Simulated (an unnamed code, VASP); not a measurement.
**AlFe: VASP beside the unnamed code**

File INCAR:

```
PREC = Accurate ; ENCUT = 520
EDIFF = 1E-6 ; ISMEAR = 0
SIGMA = 0.1 ; LREAL = F
LASPH = T ; NELM = 150
ALGO = Normal ; ISIF = 2
LWAVE = F ; LCHARG = T
ISPIN = 2 ; MAGMOM = 0 4
LORBIT = 11 ; LMAXMIX = 4
GGA = PE ; LELF = T
LVHAR = T ; NBANDS = 16
```

Contents of KPOINTS:

```
regular mesh
0
Gamma
  6 6 6
```

Contents of POSCAR:

```
AlFe
1.0
    2.9257106497      0.0000000000      0.0000000000
    0.0000000000      2.9257106497      0.0000000000
    0.0000000000      0.0000000000      2.9257106497
Al Fe
1 1
Direct
    0.0000000000      0.0000000000      0.0000000000
    0.5000000000      0.5000000000      0.5000000000
```

Input for the unnamed code:

```yaml
crystal:
  lattice:
    - [2.9257106497, 0.0, 0.0]
    - [0.0, 2.9257106497, 0.0]
    - [0.0, 0.0, 2.9257106497]
  atoms:
    - { symbol: Al, position: [0.0, 0.0, 0.0] }
    - { symbol: Fe, position: [0.5, 0.5, 0.5], spin: 4.0 }
basis:
  ecutwfc: 420
kpoints:
  mp_grid: { grid: [6, 6, 6] }
hamiltonian:
  xc: pbe
scf:
  occupations: { method: gaussian, width: 0.1 }
  lower_state_search: "off"
output:
  forces: true
  stress: true
  eigenvalues: true
  populations: true
magnetization:
  spin_polarized: true
```

Alike in both runs: task single point; functional PBE; k mesh 6 × 6 × 6; occupations gaussian, width 0.1 eV; collinear spin.

```csv
,VASP,unnamed code
version,VASP 6.6.1,unnamed code
potentials or method,"VASP PAW PBE potentials, release 64 (Al, Fe)","scalar-relativistic, plane waves, PAW"
plane-wave cutoff (eV),520,420
valence electrons in the cell,11,19
```

|  | VASP | unnamed code | unnamed code less VASP |
| --- | --- | --- | --- |
| gap on the k mesh at the Fermi level (eV) | none | none | - |
| pressure (GPa) | -8.4 | -8.3 | +0.04 |
| net moment per atom (μB) | 0.37 | 0.37 | +0.001 |

A gap of «none» marks a metal or a gap that the smearing closes. The two sets of potentials don't hold the same shells in valence.

Caveats: the moment fell far below its start of 4 μB, so a state of higher moment may lie lower in energy (VASP).
